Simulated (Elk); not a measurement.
Here is an Elk 11.2.3 (patched build) calculation.

elk.in

```
tasks
  0
  21

xctype
  100 208 12

rgkmax
  8.0

gmaxvr
  14.0

lmaxapw
  9

lmaxo
  8

nrmtscf
  1.5

nempty
  8

epspot
  1e-06

epsengy
  1e-05

maxscl
  80

stype
  3

swidth
  0.001837466

plot1d
  8 80
  0.0 0.0 0.0
  0.5 0.0 0.0
  0.3333333333 0.3333333333 0.0
  0.0 0.0 0.0
  0.0 0.0 0.5
  0.5 0.0 0.5
  0.3333333333 0.3333333333 0.5
  0.0 0.0 0.5

sppath
  './'

avec
  5.82980509447 0.00000000000 0.00000000000
  -2.91490254724 5.04875931097 0.00000000000
  0.00000000000 0.00000000000 6.65750513706

atoms
  2
  'Mg.in'
  1
  0.0000000000 0.0000000000 0.0000000000   0.000 0.000 0.000
  'B.in'
  2
  0.6666666667 0.3333333333 0.5000000000   0.000 0.000 0.000
  0.3333333333 0.6666666667 0.5000000000   0.000 0.000 0.000

ngridk
  10 10 8
```

Contents of Mg.in:

```
 'Mg'                                       : spsymb
 'magnesium'                                : spname
  -12.0000                                  : spzn
   44305.30466                              : spmass
  0.577350E-06    1.9500    43.7580    400    : rminsp, rmt, rmaxsp, nrmt
   5                                        : nstsp
   1   0   1   2.00000  T                   : nsp, lsp, ksp, occsp, spcore
   2   0   1   2.00000  F
   2   1   1   2.00000  F
   2   1   2   4.00000  F
   3   0   1   2.00000  F
   1                                        : apword
    0.1500   0  F                           : apwe0, apwdm, apwve
   0                                        : nlx
  5    : nlorb
   0   2                                    : lorbl, lorbord
    0.1500   0  F                           : lorbe0, lorbdm, lorbve
    0.1500   1  F
   1   2                                    : lorbl, lorbord
    0.1500   0  F                           : lorbe0, lorbdm, lorbve
    0.1500   1  F
   0   2                                    : lorbl, lorbord
    0.1500   0  F                           : lorbe0, lorbdm, lorbve
   -2.9139   0  T
   1   2                                    : lorbl, lorbord
    0.1500   0  F                           : lorbe0, lorbdm, lorbve
   -1.7134   0  T
   2   2
    0.3000   0  F
    0.3000   1  F
```

The input B.in:

```
 'B'                                        : spsymb
 'boron'                                    : spname
  -5.00000                                  : spzn
   19707.24742                              : spmass
  0.894427E-06    1.6000    45.4840    300    : rminsp, rmt, rmaxsp, nrmt
   3                                        : nstsp
   1   0   1   2.00000  T                   : nsp, lsp, ksp, occsp, spcore
   2   0   1   2.00000  F
   2   1   1   1.00000  F
   1                                        : apword
    0.1500   0  F                           : apwe0, apwdm, apwve
   0                                        : nlx
   2                                        : nlorb
   0   2                                    : lorbl, lorbord
    0.1500   0  F                           : lorbe0, lorbdm, lorbve
    0.1500   1  F
   1   2                                    : lorbl, lorbord
    0.1500   0  F                           : lorbe0, lorbdm, lorbve
    0.1500   1  F
```

Potentials or basis: APW+lo.

Run with:

```sh
$ OMP_NUM_THREADS=4 elk
```

Question: Predict the band gap along the path.

Answer: None (metal or under the smearing width).

Question: What does it give for the density of states at the Fermi level?

Answer: 0.50 states/eV per cell.

Levels at the corners of the path, in eV from the Fermi level:
| point | band 6 | band 7 | band 8 | band 9 | band 10 | band 11 |
| --- | --- | --- | --- | --- | --- | --- |
| Γ | -2.82 | 0.07 | 0.07 | 1.83 | 6.48 | 6.48 |
| M | -7.97 | -2.39 | 0.39 | 3.32 | 4.08 | 5.49 |
| K | -7.51 | -5.91 | 2.02 | 2.02 | 6.36 | 6.36 |
| Γ | -2.82 | 0.07 | 0.07 | 1.83 | 6.48 | 6.48 |
| A | -7.27 | 0.43 | 0.43 | 6.80 | 6.80 | 8.63 |
| L | -7.10 | -3.41 | -2.11 | -1.08 | 5.88 | 9.03 |
| H | -6.67 | -5.27 | -1.84 | -1.84 | 3.84 | 11.76 |
| A | -7.27 | 0.43 | 0.43 | 6.80 | 6.80 | 8.63 |

Caveat: this is a model potential without an energy functional, so only levels have meaning; some core charge leaks from the spheres.

The TB-mBJ band structure behind this (3 atoms in its input) took 2.6 min (wall time) on 4 threads of Arm Neoverse V1. The host was shared, so the time is rough.
